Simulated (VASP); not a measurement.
A run of VASP 6.6.1 is set up as follows.

The input POSCAR:

```
AsP
1.0
    1.8426322155      1.0638442056      3.3262746275
   -1.8426322155      1.0638442056      3.3262746275
    0.0000000000     -2.1276884113      3.3262746275
As P
1 1
Direct
    0.7725230000      0.7725230000      0.7725230000
    0.2274770000      0.2274770000      0.2274770000
```

The input INCAR.step1:

```
SYSTEM = AsP
PREC = Accurate
ENCUT = 900
EDIFF = 1E-6
ISMEAR = 0
SIGMA = 0.05
LREAL = .FALSE.
LASPH = .TRUE.
NELM = 80
ALGO = Fast
ISIF = 2
LWAVE = .FALSE.
LCHARG = .TRUE.
MAGMOM = 0 0 0 0 0 0
LSORBIT = .TRUE.
GGA_COMPAT = .FALSE.
GGA = PE
IVDW = 3
NELMDL = -12
```

File KPOINTS.step1:

```
Automatic mesh
0
G
  7 7 7
  0 0 0
```

File INCAR.step2:

```
SYSTEM = AsP
PREC = Accurate
ENCUT = 900
EDIFF = 1E-6
ISMEAR = -5
SIGMA = 0.05
LREAL = .FALSE.
LASPH = .TRUE.
NELM = 80
ALGO = Fast
ISIF = 2
LWAVE = .FALSE.
LCHARG = .FALSE.
MAGMOM = 0 0 0 0 0 0
LORBIT = 10
LSORBIT = .TRUE.
GGA_COMPAT = .FALSE.
GGA = PE
IVDW = 3
NELMDL = -12
NEDOS = 1001
ICHARG = 11
```

Contents of KPOINTS.step2:

```
Automatic mesh
0
G
  11 11 11
  0 0 0
```

Potentials or basis: VASP PAW PBE potentials, release 64 (As, P_h).

Command:

```console
$ cat potpaw_PBE.64/As/POTCAR potpaw_PBE.64/P_h/POTCAR > POTCAR
$ cp INCAR.step1 INCAR
$ cp KPOINTS.step1 KPOINTS
$ mpirun -np 1 vasp_ncl > vasp.out
$ cp INCAR.step2 INCAR
$ cp KPOINTS.step2 KPOINTS
$ mpirun -np 1 vasp_ncl > vasp.out
```

Predict the dispersion energy per atom.

-0.265 eV.

Time and hardware: the VASP run behind this (2 atoms in its input) took 13 min on one MPI rank of Intel Xeon 6975P-C (Granite Rapids). The host was shared with other jobs.
